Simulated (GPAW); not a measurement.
# GaSe (R3m) in GPAW: single point with LDA

Aim: the single point of GaSe with LDA.

Program: GPAW 26.7.0. These are calculated values, not measurements. Logs are shortened: lines on timing, memory, paths and dates and some standing lists are left out, and cuts for length are marked. The log counts tension as positive stress, the text compression.

## 1. Starting point

The structure is trigonal, space group R3m (No. 160). The conventional cell has a = 3.774 Å, b = 3.774 Å, c = 26.114 Å, α = 90.00°, β = 90.00°, γ = 120.00°. Se (site symmetry 3m) is surrounded by 3 Ga at 2.47 Å. Se (site symmetry 3m) is surrounded by 3 Ga at 2.47 Å. Ga (site symmetry 3m) has 1 Ga at 2.44 Å and 3 Se at 2.47 Å as nearest neighbours. Ga (site symmetry 3m) is surrounded by 1 Ga at 2.44 Å and 3 Se at 2.47 Å.

Measurements of this composition are mostly on another form, of space group No. 187.

## 2. Single point, LDA

run.py

```python
from ase import Atoms
from ase.dft.bandgap import bandgap
from ase.io import write
from ase.units import GPa
from gpaw import GPAW, PW

atoms = Atoms(['Se', 'Se', 'Ga', 'Ga'],
              cell=[[1.8870902652, 1.0895120726, 8.7046986292],
                    [-1.8870902652, 1.0895120726, 8.7046986292],
                    [0.0, -2.1790241452, 8.7046986292]],
              scaled_positions=[[0.57597467, 0.57597467, 0.57597467],
                                [0.75767237, 0.75767237, 0.75767237],
                                [0.95353952, 0.95353952, 0.95353952],
                                [0.04681344, 0.04681344, 0.04681344]],
              pbc=True)

calc = GPAW(mode=PW(450),
            xc='LDA',
            kpts={'size': (7, 7, 7), 'gamma': True},
            occupations={'name': 'fermi-dirac', 'width': 0.05},
            nbands=20,
            maxiter=120,
            txt='gpaw.txt')
atoms.calc = calc
energy = atoms.get_potential_energy()
forces = atoms.get_forces()
stress = atoms.get_stress()
calc.write('gs.gpw')
write('result.traj', atoms)
print(f'Energy: {energy:.6f} eV')
print('Forces (eV/A):')
print(forces.round(4))
print('Stress (GPa):', (stress / GPa).round(3))
print('Fermi level:', round(calc.get_fermi_level(), 4), 'eV')
print(f'Gap: {bandgap(calc)[0]:.4f} eV, direct: {bandgap(calc, direct=True)[0]:.4f} eV')
```

Potentials or basis: the program's PAW data sets (release 1.2.1) made for this functional, pw.

Run with:

```bash
> OMP_NUM_THREADS=1 python run.py
```

gpaw.txt:

```text
__  _  _
 | _ |_)|_||  |
 |__||  | ||/\| - 26.7.0

Input parameters:
  mode=PW(ecut=450.00000000000006),
  kpts=MonkhorstPack(size=(7, 7, 7), gamma=True),
  maxiter=120,
  nbands=20,
  occupations=Occupations(name='fermi-dirac', width=0.05),
  xc=XC(name='LDA')

Diagonalizing LCAO Hamiltonian
Converting LCAO to pw mode

       Ga

       Se

       Se

       Ga

Atoms  # Å, Bohr magnetons
|   | symbol |         x |        y |         z |    initial magnetic moments |
|---|--------|-----------|----------|-----------|-----------------------------|
| 0 |     Se |  0.000000 | 0.000000 | 15.041058 | ( 0.0000,  0.0000,  0.0000) |
| 1 |     Se | -0.000000 | 0.000000 | 19.785929 | ( 0.0000,  0.0000,  0.0000) |
| 2 |     Ga |  0.000000 | 0.000000 | 24.900822 | ( 0.0000,  0.0000,  0.0000) |
| 3 |     Ga | -0.000000 | 0.000000 |  1.222491 | ( 0.0000,  0.0000,  0.0000) |

Unit cell  # Å
| periodic |         x |         y |        z |  lengths |    angles |
|----------|-----------|-----------|----------|----------|-----------|
|      yes |  1.887090 |  1.089512 | 8.704699 | 8.973289 | 24.279965 |
|      yes | -1.887090 |  1.089512 | 8.704699 | 8.973289 | 24.279965 |
|      yes |  0.000000 | -2.179024 | 8.704699 | 8.973289 | 24.279965 |

Number of symmetries: 6
Symmetry operations  # r_c * U_cc + t_c -> r_c
|   | kind |            matrix            |
|---|------|------------------------------|
| 0 |  E   |  1, 0, 0,  0, 1, 0,  0, 0, 1 |
| 1 |  σ   |  1, 0, 0,  0, 0, 1,  0, 1, 0 |
| 2 |  σ   |  0, 1, 0,  1, 0, 0,  0, 0, 1 |
| 3 |  C3  |  0, 1, 0,  0, 0, 1,  1, 0, 0 |
| 4 |  C3  |  0, 0, 1,  1, 0, 0,  0, 1, 0 |
| 5 |  σ   |  0, 0, 1,  0, 1, 0,  1, 0, 0 |

BZ-sampling:
  Number of BZ points: 343
  Number of IBZ points: 44

  Monkhorst-Pack size: [7, 7, 7]
  Monkhorst-Pack shift: [0, 0, 0]

K-points  # in reciprocal-cell coordinates
|     |                                coordinates |     weight |
|-----|--------------------------------------------|------------|
|   0 | (  0.00000000,   0.00000000,   0.00000000) | 0.00291545 |
|   1 | (  0.14285714,   0.00000000,  -0.14285714) | 0.01749271 |
|   2 | (  0.14285714,   0.00000000,   0.00000000) | 0.01749271 |
|   3 | (  0.14285714,   0.14285714,  -0.14285714) | 0.01749271 |
|   4 | (  0.14285714,   0.14285714,   0.00000000) | 0.01749271 |
|   5 | (  0.14285714,   0.14285714,   0.14285714) | 0.00583090 |
|   6 | (  0.28571429,  -0.14285714,  -0.14285714) | 0.01749271 |
|   7 | (  0.28571429,   0.00000000,  -0.28571429) | 0.01749271 |
|   8 | (  0.28571429,   0.00000000,  -0.14285714) | 0.03498542 |
|   9 | (  0.28571429,   0.00000000,   0.00000000) | 0.01749271 |
| ... |                                            |            |
|  43 | (  0.42857143,   0.42857143,   0.42857143) | 0.00583090 |

Plane wave coefficients: 2361
Cutoff: 450.00000000000006 eV

Spin-components: 1 (collinear spins)
Bands:           20
Projectors:      20
Spin-degeneracy: 2
Datatype:        complex128

Parallelization:
  kpt:    1
  domain: 1
  band:   1

Density:
  Valence electrons: 18.0
  Components: 1
  Grid points: [45 45 45]
  Charge: 0.0  # |e|

Potential:
  Grid points: [45 45 45]

species:
  Se:
    name:    Selenium
    Z:       34.0
    valence: 6
    core:    28
    charge:  0.0  # [|e|]
    compensation charges:
      type: gauss
      rc: 0.27  # [Å]
      lmax: 2
    cutoffs:
      filter: 1.77  # [Å]
      core: 2.67  # [Å]
    projectors
    | kind |    occ | energy [eV] | rcut [Å] |
    |------|--------|-------------|----------|
    |   4s |  2.000 |     -17.472 |    0.847 |
    |   4p |  4.000 |      -6.656 |    1.005 |
    |    s |        |       9.739 |    0.847 |
    |    p |        |      20.555 |    1.005 |
    |    d |        |       0.000 |    0.847 |

    Using partial waves for Se as LCAO basis

  Ga:
    name:    Gallium
    Z:       31.0
    valence: 3
    core:    28
    charge:  0.0  # [|e|]
    compensation charges:
      type: gauss
      rc: 0.37  # [Å]
      lmax: 2
    cutoffs:
      filter: 2.06  # [Å]
      core: 4.17  # [Å]
    projectors
    | kind |    occ | energy [eV] | rcut [Å] |
    |------|--------|-------------|----------|
    |   4s |  2.000 |      -9.167 |    1.164 |
    |   4p |  1.000 |      -2.734 |    1.164 |
    |    s |        |      18.045 |    1.164 |
    |    p |        |      24.478 |    1.164 |
    |    d |        |       0.000 |    1.164 |

    Using partial waves for Ga as LCAO basis

Reference energy: -237650.459487  # eV

eigensolver:
  PPCG
  Converge bands: occupied
  niter=2

density mixing:
  MSR1-Mixer
  Pratt-step length: 0.05
  Maximum mixing coefficient: 0.75
  Old densities: 10
  SVD Regularization: 0.005
  Good broyden scale: 1.0
  Trust region scale: 1.0
  Backstep threshold: 4.0
  History deletion threshold: 6.0
  Fourier metric: weight=20.0, sigma=0.015

occupation numbers:
  Fermi-Dirac:
    width: 0.0500  # eV

poisson solver:
  ecut: 3600.0000000000005  # eV

xc functional:
  name: None

convergence criteria:
- Maximum [total energy] change in last 3 cyles: 0.0005 eV / valence electron
- Maximum integral of absolute [dens]ity change: 0.0001 electrons / valence electron
- Maximum integral of absolute [eigenst]ate change: 4e-08 eV^2 / valence electron
maximum number of iterations: 120

SCF iterations
|iter     | |      energy | eigst |  dens |
|---------|-|-------------|-------|-------|
|iter:   1| |  -17.829724 | -0.51 |       |
|iter:   2| |  -17.799817 | -2.39 | -0.99 |
|iter:   3| |  -17.663676 | -2.31 | -1.02 |
|iter:   4| |  -17.673082 | -2.43 | -1.49 |
|iter:   5| |  -17.610022 | -3.00 | -1.53 |
|iter:   6| |  -17.610009 | -4.65 | -2.34 |
|iter:   7| |  -17.610020c| -5.72 | -2.88 |
|iter:   8| |  -17.610021c| -6.54 | -3.64 |
|iter:   9| |  -17.610021c| -7.42c| -4.17c|

Converged in 9 steps
Energy contributions relative to reference atoms: (reference = -237650.459487)

Energy contributions:
  Kinetic:          40.219490
  Coulomb:         -36.740619
  Zero:             -0.019365
  External:          0.000000
  Xc:              -21.069527
  Entropy:          -0.000000
  Spinorbit:         0.000000
  ----------------------------
  Free energy:     -17.610021
  Extrapolated:    -17.610021

dipole moment: (-0.000000, 0.000000, 20.470462)  # |e|*Ang

Fermi level: 3.739
Eigenvalues  # (at kpt = [0.000, 0.000, 0.000])
| band index |      eig [eV] | occ [0-2] |
|------------|---------------|-----------|
|          0 |       -10.706 |     2.000 |
|          1 |       -10.501 |     2.000 |
|          2 |        -3.442 |     2.000 |
|          3 |        -0.409 |     2.000 |
|          4 |         2.096 |     2.000 |
|          5 |         2.096 |     2.000 |
|          6 |         2.175 |     2.000 |
|          7 |         2.205 |     2.000 |
|          8 |         2.205 |     2.000 |
|          9 |         4.899 |     0.000 |
|         10 |         5.525 |     0.000 |
|         11 |         7.428 |     0.000 |
|         12 |         7.428 |     0.000 |
|         13 |         8.807 |     0.000 |
|         14 |         8.807 |     0.000 |
|         15 |         9.563 |     0.000 |
|         16 |         9.994 |     0.000 |
|        ... |               |           |
|         19 |        13.074 |     0.000 |

Gap: 1.230 eV
Transition (v -> c):
  (s=0, k=37, n=8, [0.43, 0.43, -0.43]) -> (s=0, k=43, n=9, [0.43, 0.43, 0.43])
Direct/indirect transitions are different
Direct gap: 1.245 eV
Transition at: (s=0, k=43, n=8, [0.43, 0.43, 0.43])

Forces  # eV/Ang
|       x |        y |        z |
|---------|----------|----------|
| 0.00000 | -0.00000 |  0.03089 |  # Se   0
| 0.00000 |  0.00000 | -0.02235 |  # Se   1
| 0.00000 |  0.00000 |  0.05392 |  # Ga   2
| 0.00000 | -0.00000 | -0.06185 |  # Ga   3

Stress tensor  # eV/Ang^3
|         x |         y |        z |
|-----------|-----------|----------|
|  0.012036 | -0.000000 | 0.000000 |
|  0.000000 |  0.012036 | 0.000000 |
| -0.000000 |  0.000000 | 0.008660 |

# Writing to gs.gpw (mode='')
```

Run time: 5.9 min. Hardware: 1 thread of Arm Neoverse N1, shared host; peak memory 0.28 GiB.

Results:

```yaml
Free_energy: -17.6100 eV
Pressure: -1.7 GPa
Largest_force: 0.062 eV/Å
Band_gap_on_the_k_mesh: 1.23 eV, indirect (least direct gap 1.25 eV)
```

Forces in eV/Å, atoms in the order of the input:
```
Se   0.000  0.000  0.031
Se   0.000  0.000 -0.022
Ga   0.000  0.000  0.054
Ga   0.000  0.000 -0.062
```

Levels at points of the mesh, in eV from the valence-band top:
```csv
k point,band 5,band 6,band 7,band 8,band 9,band 10,band 11,band 12,band 13,band 14
"(0.00, 0.00, 0.00)",-0.99,-0.99,-0.91,-0.88,-0.88,1.81,2.44,4.34,4.34,5.72
```

Caveat: the cutoff is short for stress and forces, so pressures can be off by a GPa or more; an odd mesh through Γ misses points on the zone boundary, where band edges often lie; the program warned that so skewed a cell can give wrong results.
